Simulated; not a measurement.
Molecular dynamics on a 2×2×2 supercell (16 atoms) of TlF (Fm-3m), relaxed with r2SCAN+rVV10. Forces come from PBE in a plane-wave code: Langevin thermostat and barostat (NPT), 200 K, steps of 1 fs. Classical nuclei, no spin polarisation; a few dozen steps show the first response, not equilibrium.

```yaml
crystal:
  lattice:
    - [0.0, 5.5127496308, 5.5130954417]
    - [5.5121372462, 0.0, 5.5130954417]
    - [5.5121372462, 5.5127496308, 0.0]
  atoms:
    - { symbol: Tl, position: [0.0, 0.0, 0.0] }
    - { symbol: F, position: [0.25, 0.25, 0.25] }
    - { symbol: Tl, position: [0.0, 0.0, 0.5] }
    - { symbol: F, position: [0.25, 0.25, 0.75] }
    - { symbol: Tl, position: [0.0, 0.5, 0.0] }
    - { symbol: F, position: [0.25, 0.75, 0.25] }
    - { symbol: Tl, position: [0.0, 0.5, 0.5] }
    - { symbol: F, position: [0.25, 0.75, 0.75] }
    - { symbol: Tl, position: [0.5, 0.0, 0.0] }
    - { symbol: F, position: [0.75, 0.25, 0.25] }
    - { symbol: Tl, position: [0.5, 0.0, 0.5] }
    - { symbol: F, position: [0.75, 0.25, 0.75] }
    - { symbol: Tl, position: [0.5, 0.5, 0.0] }
    - { symbol: F, position: [0.75, 0.75, 0.25] }
    - { symbol: Tl, position: [0.5, 0.5, 0.5] }
    - { symbol: F, position: [0.75, 0.75, 0.75] }
kpoints:
  mp_grid: { grid: [2, 2, 2] }
hamiltonian:
  xc: pbe
scf:
  occupations: { method: fermi_dirac, width: 0.02 }
md:
  ensemble: npt_langevin
  temperature: 200
  timestep: 1.0
  n_steps: 20
  initial_velocities: maxwell_boltzmann
  seed: 1601
```

Run as `dft run input.yaml --threads 4 --pin off --max-ram 3686MiB --backend cpu --events-out ev --progress --plain --runs-dir out`. Wall time 72 s on 4 threads of Arm Neoverse V2, with other jobs on the host, load about 0.5 per core; peak host memory 1.3 GiB.

```csv
step,t (fs),T (K),free energy F from step 0 (meV/atom),kinetic energy (meV/atom),pressure (GPa),volume (Å³/atom),largest force (eV/Å)
0,0,188,0.0,24.2,3.83,20.94,0.00
1,1,194,-0.2,25.1,3.81,20.95,0.01
2,2,194,-0.6,25.0,3.77,20.97,0.03
3,3,200,-1.3,25.9,3.70,21.00,0.04
4,4,187,-2.2,24.2,3.59,21.04,0.05
5,5,201,-3.2,26.0,3.49,21.10,0.06
6,6,190,-4.5,24.5,3.33,21.17,0.08
7,7,183,-6.1,23.6,3.15,21.25,0.09
8,8,184,-7.7,23.8,2.95,21.35,0.10
9,9,183,-9.4,23.6,2.74,21.46,0.11
10,10,189,-11.1,24.5,2.51,21.58,0.12
11,11,178,-12.8,23.0,2.26,21.71,0.13
12,12,177,-14.4,22.8,2.01,21.85,0.13
13,13,166,-15.9,21.5,1.75,22.00,0.14
14,14,166,-17.2,21.5,1.49,22.15,0.15
15,15,173,-18.3,22.4,1.24,22.31,0.16
16,16,169,-19.1,21.8,0.99,22.47,0.16
17,17,157,-19.7,20.3,0.75,22.63,0.17
18,18,153,-20.1,19.8,0.51,22.80,0.17
19,19,154,-20.3,20.0,0.28,22.97,0.18
20,20,147,-20.2,19.0,0.05,23.14,0.18
```

The temperature goes from 188 K to 147 K in 20 fs. The thermostat hasn't had time to restore it.

Positions (Å) and forces (eV/Å) at step 20:
```
cell (Å): 0.000 5.700 5.700; 5.699 0.000 5.700; 5.699 5.700 0.000
Tl  -0.004   0.004   0.004    -0.020  -0.017  -0.016
F    2.835   2.768   2.827    -0.055   0.169   0.036
Tl   2.849   2.835  -0.030     0.025   0.017   0.054
F    5.765   5.583   2.959    -0.039   0.053  -0.141
Tl   2.870  -0.015   2.869     0.003   0.049  -0.003
F    5.697   2.848   5.773    -0.017  -0.038  -0.016
Tl   5.676   2.875   2.874     0.001  -0.069  -0.045
F    8.598   5.693   5.711     0.062   0.034   0.037
Tl  -0.002   2.856   2.828     0.033   0.013   0.024
F    2.902   5.722   5.682    -0.060  -0.044  -0.050
Tl   2.860   5.697   2.869    -0.054  -0.005  -0.053
F    5.707   8.557   5.704     0.018   0.065   0.023
Tl   2.817   2.864   5.709    -0.017  -0.040  -0.004
F    5.769   5.676   8.507     0.075  -0.094   0.139
Tl   5.689   5.676   5.683     0.034   0.053   0.066
F    8.508   8.651   8.567     0.012  -0.147  -0.052
```
